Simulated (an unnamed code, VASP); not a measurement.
Li2S in VASP and in the unnamed code

INCAR

```
  PREC = Accurate
  ENCUT = 520
  EDIFF = 1E-6
  ISMEAR = 0
  SIGMA = 0.02
  LREAL = F
  LASPH = T
  NELM = 100
  ALGO = Fast
  ISIF = 2
  LWAVE = F
  LCHARG = T
  GGA = PE
  LELF = T
  LVHAR = T
  NBANDS = 13
```

KPOINTS

```
regular mesh
0
Gamma
  8 8 8
```

File POSCAR:

```
Li2S
1.0
    0.0074774800      2.7875018000      2.8047685000
    2.7842197000      0.0024829800      2.8097630000
    2.7732032600      2.7814798600      0.0134994200
Li S
2 1
Direct
    0.2529940434      0.2580781359      0.2456920112
    0.7523686055      0.7400070077      0.7553468816
   -0.0053626489      0.0019148563     -0.0010423966
```

Input for the unnamed code:

```yaml
crystal:
  lattice:
    - [0.00747748, 2.7875018, 2.8047685]
    - [2.7842197, 0.00248298, 2.809763]
    - [2.77320326, 2.78147986, 0.01349942]
  atoms:
    - { symbol: Li, position: [0.2529940434, 0.2580781359, 0.2456920112] }
    - { symbol: Li, position: [0.7523686055, 0.7400070077, 0.7553468816] }
    - { symbol: S, position: [-0.0053626489, 0.0019148563, -0.0010423966] }
basis:
  ecutwfc: 420
kpoints:
  mp_grid: { grid: [8, 8, 8] }
hamiltonian:
  xc: pbe
scf:
  occupations: { method: gaussian, width: 0.02 }
output:
  forces: true
  stress: true
  eigenvalues: true
  populations: true
```

Change from the starting cell: all atoms moved at random, cell strained at random.

Alike in both runs: task single point; functional PBE; k mesh 8 × 8 × 8; occupations gaussian, width 0.02 eV; no spin polarisation.

```csv
,VASP,unnamed code
version,VASP 6.6.1,unnamed code
potentials or method,"VASP PAW PBE potentials, release 64 (Li_sv, S)","scalar-relativistic, plane waves, PAW"
plane-wave cutoff (eV),520,420
valence electrons in the cell,12,12
```

The unnamed code gave:

| Item | Value |
| --- | --- |
| gap on the k mesh at the Fermi level (eV) | 3.26 |
| least direct gap on the mesh (eV) | 4.56 |
| rms of the force components (eV/Å) | 0.083 |

**Question.** Which values does VASP return?

**Answer.** gap on the k mesh at the Fermi level (eV): 3.26; least direct gap on the mesh (eV): 4.57; rms of the force components (eV/Å): 0.084.

Atom by atom the forces differ by 0.001 eV/Å (rms over components).

 A k mesh can miss the band edges.

Run times:

|  | VASP | unnamed code |
| --- | --- | --- |
| wall time | not given | 28 s |
| run on | 1 core | 1 thread |
| processor | Intel Xeon 6975P-C (Granite Rapids) | not recorded |
| launch command | `mpirun -np 1 vasp_std > vasp.out` | `dft run input.yaml --threads 1 --pin off --max-ram 1331MiB --backend cpu --events-out ev --progress --plain --runs-dir out` |

Each run was timed once on a shared host, so it is rough. A time includes anything else that the run computed. The unnamed code was a development build.
